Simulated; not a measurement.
# CuRhO2: further runs on the relaxed cell, part 2 of 4

This session takes CuRhO2 and sets out to repeat the electronic structure at other levels of theory.

DFT PBE, scalar-relativistic, plane waves, PAW. Earlier steps stand in the parts before. Steps at another level of theory say so in their titles or inputs.

**3. Seeking the band edges over the whole zone (r2SCAN)**

The input, input.yaml:

```yaml
crystal:
  lattice:
    - [1.5611249357, 0.9013159019, 5.7057943949]
    - [-1.5611249357, 0.9013159019, 5.7057943949]
    - [0.0, -1.8026318038, 5.7057943949]
  atoms:
    - { symbol: Cu, position: [0.0, 0.0, 0.0], spin: 1.0 }
    - { symbol: Rh, position: [0.5, 0.5, 0.5], spin: 1.0 }
    - { symbol: O, position: [0.1078726739, 0.1078726739, 0.1078726739] }
    - { symbol: O, position: [0.8921273261, 0.8921273261, 0.8921273261] }
basis:
  ecutwfc: 500
kpoints:
  mp_grid: { grid: [12, 12, 12] }
  band_path: { path: [VBM, CBM], npoints: 2 }
hamiltonian:
  xc: r2scan
scf:
  occupations: { method: gaussian, width: 0.02 }
output:
  forces: false
  stress: false
  eigenvalues: true
  populations: true
magnetization:
  spin_polarized: true
checkpoint:
  read: start.run
  write: ck
  compress: false
  write_wavefunctions: false
  write_every: 100000
```

Run with:

```console
$ dft run input.yaml --threads 1 --pin off --max-ram 2560MiB --backend cpu --events-out ev --progress --plain --runs-dir out
```

Log, shortened:

```text
Warning: checkpoint.read: basis.fft_grid_basis: the saved state records [[1, -1, 0], [0, 1, 0], [0, -1, 1]]; without it this run's FFT boxes would lie on [[1, 0, -1], [0, 1, -1], [0, 0, 1]]; this run lays them on the saved basis, on which the saved density and orbitals are stored
Warning: RAYON_NUM_THREADS=1 ignored (pool sized by the plan → 1); use --threads N
[...]
Pseudopotentials: kind: paw
Pseudopotential: Cu, paw, valence charge 19, recommended cutoff 500 eV (meta_gga), Cu.paw
Pseudopotential: Rh, paw, valence charge 17, recommended cutoff 500 eV (meta_gga), Rh.paw
Pseudopotential: O, paw, valence charge 6, recommended cutoff 500 eV (meta_gga), O.paw
Functional definition: r2SCAN
[...]
WARN: the starting moments were not kept: the SCF closed with an absolute magnetisation of 1.6e-6 μB, where they sum to 2 μB in size (2 sites). That is at most 0.1 of that sum. Measured as dr2_m measures the in/out step, that magnetisation stands 6.1e-13 eV from none, at or under the [...]
Magnetization: 0.0000 μB (24.0000 up, 24.0000 down)
Absolute magnetization: 0.0000 μB (∫|ρ↑−ρ↓|, with the PAW one-centre terms)
Spin contamination: 0.0000 ħ² per cell (⟨S²⟩ above its minimum at these occupations)
Per-site moments (μB) at R_I (Å): [(1.1698709119769577e-7, 0.7616803814006005), (3.4289644977515073e-7, 0.8516223070097372), (-1.4179173712820056e-7, 0.7616803814006007), (-1.4179173725583103e-7, 0.7616803814006005)]
Free energy (F): -14181.660544 eV
[...]
E sigma→0 (E₀):  -14181.660544 eV
Fermi energy:    12.164291 eV
[...]
--- Band table (eV; the first three rows and the last of 378) ---
[...]
--- Löwdin populations: 4 sites ---
  site symbol       q [e]    m [muB]
     0     Cu     18.4054    -0.0000
     1     Rh     15.9355     0.0000
     2      O      6.7527    -0.0000
     3      O      6.7527    -0.0000
  spilling = 0.003201 (of n_electrons = 48.000000)
```

Wall time 49 s (1 thread of Intel Xeon Platinum 8559C (Emerald Rapids), shared host); peak memory 0.83 GiB.

start.run is the saved state of the run that this one goes on from.

**4. Eigenvalues a small step from each edge (r2SCAN)**

Edit input.yaml of step 3 so:

```diff
@@ -14,3 +14,2 @@
   mp_grid: { grid: [12, 12, 12] }
-  band_path: { path: [VBM, CBM], npoints: 2 }
 hamiltonian:
@@ -24,2 +23,35 @@
   populations: true
+  eigenstates:
+    kpoints:
+      - [-0.005208, 0.364583, -0.369792]
+      - [-0.000238785, 0.359613785, -0.369792]
+      - [-0.010177215, 0.369552215, -0.369792]
+      - [-0.002339022, 0.367451978, -0.375529955]
+      - [-0.008076978, 0.361714022, -0.364054045]
+      - [0.012954108, 0.382745108, -0.351629892]
+      - [-0.023370108, 0.346420892, -0.387954108]
+      - [0.000334439, 0.363097908, -0.373849347]
+      - [-0.010750439, 0.366068092, -0.365734653]
+      - [0.011148315, 0.373911784, -0.356949451]
+      - [-0.021564315, 0.355254216, -0.382634549]
+      - [0.009663223, 0.379454223, -0.361006798]
+      - [-0.020079223, 0.349711777, -0.378577202]
+      - [0.00980328, 0.373856325, -0.362618912]
+      - [-0.02021928, 0.355309675, -0.376965088]
+      - [0.096354, 0.424479, 0.424479]
+      - [0.101323215, 0.419509785, 0.424479]
+      - [0.091384785, 0.429448215, 0.424479]
+      - [0.099222978, 0.427347978, 0.418741045]
+      - [0.093485022, 0.421610022, 0.430216955]
+      - [0.114516108, 0.442641108, 0.442641108]
+      - [0.078191892, 0.406316892, 0.406316892]
+      - [0.101896439, 0.422993908, 0.420421653]
+      - [0.090811561, 0.425964092, 0.428536347]
+      - [0.112710315, 0.433807784, 0.437321549]
+      - [0.079997685, 0.415150216, 0.411636451]
+      - [0.111225223, 0.439350223, 0.433264202]
+      - [0.081482777, 0.409607777, 0.415693798]
+      - [0.11136528, 0.433752325, 0.431652088]
+      - [0.08134272, 0.415205675, 0.417305912]
+    e_range: [-2.457965, 2.457965]
 magnetization:
```

Run with:

```console
$ dft run input.yaml --threads 1 --pin off --max-ram 2560MiB --backend cpu --events-out ev --progress --plain --runs-dir out
```

Log, shortened:

```text
[...]
WARN: the starting moments were not kept: the SCF closed with an absolute magnetisation of 1.6e-6 μB, where they sum to 2 μB in size (2 sites). That is at most 0.1 of that sum. Measured as dr2_m measures the in/out step, that magnetisation stands 6.1e-13 eV from none, at or under the [...]
this state was not tested for a lower state beside it, because the mixer in use, unlike msr1, does not test its closes by its own steps (another_mixer; see scf.mixing.algorithm and scf.lower_state_search)
NSCF: frozen V_eff on 30 k-points
[...]
Per-site moments (μB) at R_I (Å): [(1.1698709119769577e-7, 0.7616803814006005), (3.4289644977515073e-7, 0.8516223070097372), (-1.4179173712820056e-7, 0.7616803814006007), (-1.4179173725583103e-7, 0.7616803814006005)]
Free energy (F): -14181.660544 eV
[...]
E sigma→0 (E₀):  -14181.660544 eV
Fermi energy:    12.164291 eV
[...]
--- Band table (eV; the first three rows and the last of 378) ---
[...]
--- Löwdin populations: 4 sites ---
  site symbol       q [e]    m [muB]
     0     Cu     18.4054    -0.0000
     1     Rh     15.9355     0.0000
     2      O      6.7527    -0.0000
     3      O      6.7527    -0.0000
  spilling = 0.003201 (of n_electrons = 48.000000)
```

Wall time 31 s (1 thread of Intel Xeon Platinum 8559C (Emerald Rapids), shared host); peak memory 0.83 GiB.

The search puts the valence top at k = (-0.005, 0.365, -0.370) and the conduction bottom at (0.096, 0.424, 0.424), 0.96 eV apart.

Effective masses from the curvature, by central differences over 0.02 1/Å, in electron masses along Cartesian directions (n/a: flat, of the wrong sign, or not an extremum):

```csv
carrier,band,x,y,z,[110],[101],[011],[111]
hole,24 dn,1.56,2.02,5.06,1.50,3.83,4.13,2.97
hole,24 up,1.56,2.02,5.06,1.50,3.83,4.13,2.97
electron,25 up,0.49,0.73,0.54,0.44,0.59,0.68,0.53
electron,25 dn,0.49,0.73,0.54,0.44,0.59,0.68,0.53
```

Spin-orbit coupling is left out. 

(Continued in part 3 of 4.)
